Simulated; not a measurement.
The following input was run with an electronic-structure code.

```yaml
crystal:
  lattice:
    - [4.0321839352, 0.0, 0.0]
    - [0.0, 4.0321839352, 0.0]
    - [0.0, 0.0, 4.0321839352]
  atoms:
    - { symbol: Na, position: [0.0, 0.0, 0.0] }
    - { symbol: Mg, position: [0.5, 0.5, 0.5] }
    - { symbol: F, position: [0.5, 0.5, 0.0] }
    - { symbol: F, position: [0.0, 0.5, 0.5] }
    - { symbol: F, position: [0.5, 0.0, 0.5] }
basis:
  ecutwfc: 420
kpoints:
  mp_grid: { grid: [6, 6, 6] }
hamiltonian:
  xc: pbe
scf:
  occupations: { method: gaussian, width: 0.02 }
output:
  forces: true
  stress: true
  eigenvalues: true
```

Run as
```bash
dft run input.yaml --threads 1 --pin off --max-ram 2560MiB --backend cpu --events-out ev --progress --plain --runs-dir out
```

All numbers below come from DFT PBE, scalar-relativistic, plane waves, PAW.

From the run's log, abridged:

```
Pseudopotentials: kind: paw
Pseudopotential: Na, paw, valence charge 9, recommended cutoff 420 eV (normal)
Pseudopotential: Mg, paw, valence charge 10, recommended cutoff 420 eV (normal)
Pseudopotential: F, paw, valence charge 7, recommended cutoff 420 eV (normal)
Functional definition: PBE
Crystal: 5 atoms, lattice volume = 65.557 Å³
Basis set: ecut = 420 eV, 1309 PW (Γ), exchange–correlation on 54×54×54 points (8 copies of the dense FFT grid, shifted against one another)
Bands: 25, of which v1, the nominal top of the filled ones, is band 20 counted from 1 (19 counted from 0)
Symmetry: 48 space group operations
Space group: Pm-3m (ITA 221), of the structure as read, at distance tolerance 4.0e-5 Å
k-points: 20 of 216
Initial density: superposition of atomic densities (neutral atoms: chi_scale 0, normalization atom), corrected by the library's trained network
Initial wavefunctions: pseudopotential atomic-orbital guess
Functional: x = pbe(κ = 0.804, μ = 0.21951497), c = pbe(β = 0.06672455)
SCF iter   1: F=—  HF=-5842.869009 eV  |F-HF|=—  |Δ(HF+E_count)|=         —  Δρ=5.95e-4  dr2=9.51e-5  ethr=1.77e-3  ⟨swp⟩=6.2  Hψ=2248  notcnv=0
SCF iter   2: F=—  HF=-5842.869181 eV  |F-HF|=—  |Δ(HF+E_count)|=   1.72e-4  Δρ=2.80e-4  dr2=2.07e-5  ethr=2.38e-7  ⟨swp⟩=3.0  Hψ=1393  notcnv=0  defer=15
SCF iter   3: F=—  HF=-5842.869264 eV  |F-HF|=—  |Δ(HF+E_count)|=   8.27e-5  Δρ=1.48e-4  dr2=6.94e-6  ethr=5.18e-8  ⟨swp⟩=2.0  Hψ=763  notcnv=0
automatic band count: iteration 3 solves 24 bands in place of 25: the levels show a gap, and the empty bands left out lie too high to hold charge; the band table lists the bands solved (type scf.n_extra_bands for more)
SCF iter   4: F=—  HF=-5842.869299 eV  |F-HF|=—  |Δ(HF+E_count)|=   3.52e-5  Δρ=4.09e-5  dr2=8.09e-7  ethr=1.73e-8  ⟨swp⟩=2.0  Hψ=852  notcnv=0
SCF iter   5: F=—  HF=-5842.869299 eV  |F-HF|=—  |Δ(HF+E_count)|=   2.96e-8  Δρ=2.11e-5  dr2=1.50e-7  ethr=2.02e-9  ⟨swp⟩=2.0  Hψ=690  notcnv=0
SCF iter   6: F=-5842.869299 eV  HF=-5842.869299 eV  |F-HF|=2.27e-8  |Δ(HF+E_count)|=   4.63e-8  Δρ=5.47e-6  dr2=6.69e-9  ethr=2.50e-10  ⟨swp⟩=4.0  Hψ=1636  notcnv=0
SCF 1 converged in 6 iterations: F = -5842.869299 eV  dr2 = 6.69e-9
SCF converged after 6 iterations
Free energy (F): -5842.869299 eV
Harris-Foulkes:  -5842.869299 eV  (|F-HF|=2.27e-8)
Internal energy: -5842.869299 eV  (E = F + TS)
E sigma→0 (E₀):  -5842.869299 eV
Fermi energy:    3.869735 eV
--- Per-component energies (eV) ---
  E_band       = -686.495901
  E_kinetic    = 819.212682
  E_local      = -4596.961327  (includes V_loc(G=0)·N_el)
  E_nonlocal   = 429.785665
  E_hartree    = 1662.335907
  E_xc         = -309.587978
  E_vxc        = -397.102287  (∫ρ·V_xc dr)
  E_paw        = -1157.263362  (= ΣΔE_a)
  E_vpaw       = -266.106353  (= ΣTr[D̂ρ^β])
  E_aug_tail   = 0.006006  (compensation charges beyond the density's cutoff)
  E_ewald      = -2690.396893
  E_smearing   =  0.000000  (= −TS)
--- Forces (eV/Å), atoms counted from 1 ---
  atom   1  Na     0.00000000     0.00000000     0.00000000
  atom   2  Mg     0.00000000     0.00000000     0.00000000
  atom   3  F      0.00000000     0.00000000     0.00000000
  atom   4  F      0.00000000     0.00000000     0.00000000
  atom   5  F      0.00000000     0.00000000     0.00000000
--- Stress (GPa, compression-positive) ---
       -3.537625       0.000000       0.000000
        0.000000      -3.537625       0.000000
        0.000000       0.000000      -3.537625
  P = ⅓ Tr σ = -3.5376 GPa (-35.376 kbar)
--- Band table (eV; the first three rows and the last of 20) ---
  k-point 0: bands = ["-69.8594", "-47.4657", "-36.6205", "-36.6205", "-36.6205", "-19.3691", "-19.3691", "-19.3691", "-19.0337", "-18.3843", "-18.3843", "-1.4042", "-1.4042", "-1.4042", "0.4625", "0.4625", "0.4625", "0.6208", "0.6208", "0.6208", "6.6995", "13.5942", "14.3118", "14.3118"]
  k-point 1: bands = ["-69.8594", "-47.4657", "-36.6219", "-36.6204", "-36.6204", "-19.3899", "-19.3688", "-19.3688", "-18.9748", "-18.4100", "-18.3827", "-1.3679", "-1.3418", "-1.3418", "0.3675", "0.4057", "0.4057", "0.4192", "0.5895", "0.5895", "7.1394", "12.9889", "14.0925", "14.6166"]
  k-point 2: bands = ["-69.8593", "-47.4656", "-36.6248", "-36.6203", "-36.6203", "-19.4223", "-19.3683", "-19.3683", "-18.8446", "-18.4833", "-18.3794", "-1.2338", "-1.1953", "-1.1953", "-0.1600", "0.2303", "0.2303", "0.3341", "0.5672", "0.5672", "8.2506", "11.3852", "14.8055", "15.3146"]
  k-point 19: bands = ["-69.8592", "-47.4652", "-36.6260", "-36.6260", "-36.6260", "-19.3756", "-19.3756", "-19.3756", "-18.5310", "-18.5310", "-18.5310", "-2.6953", "-0.9645", "-0.9645", "-0.9645", "-0.0465", "-0.0465", "1.0399", "1.0399", "1.0399", "10.9916", "13.4114", "13.4114", "13.4114"]
```

The calculation finished and met its thresholds.

It took 1.7 s on 1 thread of Arm Neoverse V2, on a shared host, peak memory 0.3 GiB.